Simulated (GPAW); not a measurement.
Runs of GPAW 26.7.0 on C. Symmetry: P6_3/mmc, No. 194, hexagonal system. Conventional cell: a = 2.522 Å, b = 2.522 Å, c = 8.237 Å, α = 90.00°, β = 90.00°, γ = 120.00°. C (site symmetry 3m) has 4 C at 1.54 Å as nearest neighbours. C (site symmetry 3m) has 4 C at 1.54 Å as nearest neighbours. This is a hexagonal form of diamond, not graphite.

| task | level | potentials or basis | cell | k mesh | eigensolver | maxiter | optimizer | fmax | max steps | other keys | mesh quality | gap on the mesh (eV) | pressure (GPa) | relaxed volume (Å³/atom) | largest force (eV/Å) |
| --- | --- | --- | --- | --- | --- | --- | --- | --- | --- | --- | --- | --- | --- | --- | --- |
| relaxation of cell and atoms | OLYP | PAW data sets generated in the run's folder for this functional, pw | relaxed to 5 GPa | 7 × 7 × 2 | davidson | 150 | LBFGS | 0.01 eV/Å | 100 | - | coarse | 4.57 | 5.0 | - | - |
| relaxation of cell and atoms | LDA | the program's PAW data sets (release 1.2.1) made for this functional, pw | relaxed | 7 × 7 × 2 | - | 150 | BFGS | 0.05 eV/Å | 100 | - | coarse | 4.59 | 0.2 | 5.51 | - |
| band structure | SOGGA | PAW data sets generated in the run's folder for this functional, pw | as given | 7 × 7 × 2 | - | 150 | - | - | - | - | coarse | (b) | -5.1 | - | 0.33 |
| band structure | SCAN | GPAW PAW data sets (gpaw-data 1.2.1), pw | as given | 7 × 7 × 2 | - | 150 | - | - | - | - | coarse | 4.81 | -5.5 | - | 0.35 |
| relaxation of cell and atoms | PBE+D3(BJ) | GPAW PAW data sets (gpaw-data 1.2.1), pw | relaxed | 7 × 7 × 2 | - | 150 | BFGS | 0.02 eV/Å | 60 | - | coarse | 4.57 | 0.2 | 5.62 | 0.01 |
| relaxation of cell and atoms | MS2 | GPAW PAW data sets (gpaw-data 1.2.1), pw | relaxed | 7 × 7 × 2 | - | 150 | BFGS | 0.02 eV/Å | 60 | - | coarse | 5.15 | 0.2 | 5.59 | 0.01 |
| relaxation of cell and atoms | RPBE+D3 | the program's PAW data sets (release 1.2.1) made for this functional, pw | relaxed to 10 GPa | 7 × 7 × 2 | - | 150 | FIRE | 0.01 eV/Å | 100 | - | coarse | 4.57 | 9.9 | - | 0.01 |
| relaxation of cell and atoms | BP86 | PAW data sets generated in the run's folder for this functional, pw | relaxed | 7 × 7 × 2 | - | 150 | LBFGS | 0.02 eV/Å | 60 | - | coarse | 4.57 | -0.2 | (c) | 0.01 |
| single point | PBE | GPAW PAW data sets (gpaw-data 1.2.1), pw | as given | 9 × 9 × 3 | - | 100 | - | - | - | several, not listed | not flagged | 4.43 | (a) | - | 0.33 |

Alike in all rows: no spin polarisation; cutoff (eV) 800; smearing fermi-dirac 0.05 eV.

Q: Estimate the missing entries.

A: (a) 1.9; (b) 4.27; (c) 5.74.

Caveats: an odd mesh through Γ misses points on the zone boundary, where band edges often lie (some runs); the real-space grid changes only in steps as the cell moves (some runs); the PAW data sets were made with another functional, which shifts forces and pressure a little (some runs).

Cost: 9 timed runs behind this (inputs of 8 atoms) took 36 s to 8.3 min of wall time each (median 1.7 min), on one thread of various AMD EPYC and Intel Xeon processors. Among them: PBE single point, 36 s; LDA cell relaxation, 59 s; SOGGA band structure, 67 s; BP86 cell relaxation, 2 min; SCAN band structure, 3 min; MS2 cell relaxation, 8.3 min. This isn't a like-for-like benchmark. The hosts were shared with other jobs.
